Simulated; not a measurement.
A plane-wave DFT run (scalar-relativistic PAW potentials unless the input names others): input and command.

```yaml
crystal:
  lattice:
    - [3.061478353, 1.7675453512, 5.5896539125]
    - [-3.061478353, 1.7675453512, 5.5896539125]
    - [0.0, -3.5350907025, 5.5896539124]
  atoms:
    - { symbol: W, position: [0.0, 0.0, 0.0] }
    - { symbol: Cl, position: [0.3839677635, 0.0834584757, 0.7703023351] }
    - { symbol: Cl, position: [0.7703023351, 0.3839677635, 0.0834584757] }
    - { symbol: Cl, position: [0.0834584757, 0.7703023351, 0.3839677635] }
    - { symbol: Cl, position: [0.6160322365, 0.9165415243, 0.2296976649] }
    - { symbol: Cl, position: [0.2296976649, 0.6160322365, 0.9165415243] }
    - { symbol: Cl, position: [0.9165415243, 0.2296976649, 0.6160322365] }
basis:
  ecutwfc: 420
kpoints:
  mp_grid: { grid: [6, 6, 6] }
hamiltonian:
  xc: pbe
  dispersion: d3bj
  hubbard: { sites: [{ species: Cl, l: f, u_eff: 4.0 }] }
scf:
  occupations: { method: gaussian, width: 0.02 }
  max_iter: 80
output:
  forces: true
  eigenvalues: true
  stress: true
```

```bash
dft run input.yaml --threads 2 --pin off --max-ram 5120MiB --backend cpu --events-out ev --progress --plain --runs-dir out
```

**Question.** Will this input run?

**Answer.** The program refuses it, because of a U on a shell that isn't there (hamiltonian.hubbard: not typed → {"sites": [{"species": "Cl", "l": "f", "u_eff": 4.0}]}). Without that key it is accepted.

Abridged log:
```
Error: inconsistent input (hamiltonian.hubbard.sites[].l, hamiltonian.hubbard.sites[].shell): the file of Cl doesn't list 4f, and it can't be added: PBE doesn't bind the shell 4f of the free atom, whose level lies at +1.14 eV. Type an atom or ion with it (hamiltonian.pseudopotentials.projection_atoms), take another file or name another shell
```